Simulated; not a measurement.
**Run times of several calculations on K3Nb3Si2O13**

Cell: 42 atoms, space group P-62c, a = 9.012 Å, b = 9.012 Å, c = 8.027 Å, α = 90.00°, β = 90.00°, γ = 120.00°.

All runs are DFT with the program on 4 threads of AMD EPYC 9R45 96-Core Processor (Zen 5) (x86_64; 48 cores open to the job, memory cap 8.0 GiB, no GPU), a shared host.

(1) Rank the runs by wall time, shortest first.
A. relaxation of the ions, PBE, 420 eV, 3×3×3 k-points, smearing 0.02 eV
B. dielectric tensor by linear response, PBE, 420 eV, 3×3×3 k-points, fixed occupations
C. core holes on 6 sites, PBE, 420 eV, 3×3×3 k-points, fixed occupations

## Answers

(1) A (46 s, 2.8 GiB), B (3.2 min, 5.1 GiB), C (5 min, 3.8 GiB).
